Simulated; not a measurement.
# BaZn: the crystal squeezed far

One table from this session's results is given with a row withheld; the runs are named, their logs left out.

Method: DFT r²SCAN, with the methods named in each step.

**Starting point**

It takes space group Pm-3m (No. 221, cubic). The conventional cell has a = 4.079 Å, b = 4.079 Å, c = 4.079 Å, α = 90.00°, β = 90.00°, γ = 90.00°. Ba (site symmetry m-3m) has 8 Zn at 3.53 Å as nearest neighbours. Zn (site symmetry m-3m) is surrounded by 8 Ba at 3.53 Å.

Structure file:

```
Ba Zn
1.0
     4.07851    0.00000    0.00000
     0.00000    4.07851    0.00000
     0.00000    0.00000    4.07851
Ba Zn
1 1
Direct
  0.00000 0.00000 0.00000
  0.50000 0.50000 0.50000
```

Whether this phase is the stable one at these pressures isn't tested.

Atoms are numbered in the order of the input: Ba1, Zn2.

The first run:

Input file input.yaml:

```yaml
crystal:
  lattice:
    - [4.07851334, 0.0, 0.0]
    - [0.0, 4.07851334, 0.0]
    - [0.0, 0.0, 4.07851334]
  atoms:
    - { symbol: Ba, position: [0.0, 0.0, 0.0] }
    - { symbol: Zn, position: [0.5, 0.5, 0.5] }
kpoints:
  mp_grid: { grid: [9, 9, 9] }
  band_path:
    path:
      - [0.0, 0.0, 0.0]
      - [0.0, 0.5, 0.0]
      - [0.5, 0.5, 0.0]
      - [0.0, 0.0, 0.0]
      - [0.5, 0.5, 0.5]
      - [0.0, 0.5, 0.0]
      - [0.5, 0.5, 0.5]
      - [0.5, 0.5, 0.0]
    npoints: 14
scf:
  occupations: { method: fermi_dirac, width: 0.05 }
hamiltonian:
  xc: r2scan
  pseudopotentials: { kind: all_electron, lapw: { basis_error: 0.001 } }
output:
  forces: true
  stress: true
  eigenvalues: true
  populations: true
```

Command:

```bash
$ dft run input.yaml --threads 1 --pin off --max-ram 2048MiB --backend cpu --events-out ev --progress --plain --runs-dir out
```

Among the steps run: The reference volume, LAPW; Volume scaled by 1, crystal datasets; Volume scaled by 0.9, LAPW; Volume scaled by 0.65, LAPW; Volume scaled by 0.55, LAPW; Volume scaled by 0.55, crystal datasets.

One of the session's tables, all rows but one given; the rest of the session is left out.

```
          method  volume over the first  volume (Å³/atom)  pressure (GPa)
            LAPW                      1            33.922           -0.02
            LAPW                    0.9                 ?               ?
            LAPW                   0.65            22.049           22.89
            LAPW                   0.55            18.657           44.52
             PAW                      1            33.922           -0.02
             PAW                    0.9            30.529            2.97
             PAW                   0.65            22.049           22.87
             PAW                   0.55            18.657           44.48
crystal datasets                      1            33.922           -0.02
crystal datasets                   0.55            18.657           44.52
```

**Question.** Estimate the row for LAPW, 0.9.

**Answer.** volume (Å³/atom): 30.529; pressure (GPa): 2.98.

To keep in mind: Warnings in the runs' records: gradients without spin orbit, stress scf threshold loose, crystal datasets made.

Cost: 14 timed runs behind this (inputs of 2 atoms) took 5.2 to 14 s of wall time each (median 9.6 s), on one thread of Arm Neoverse V2. The hosts were shared with other jobs. The program was a development build.
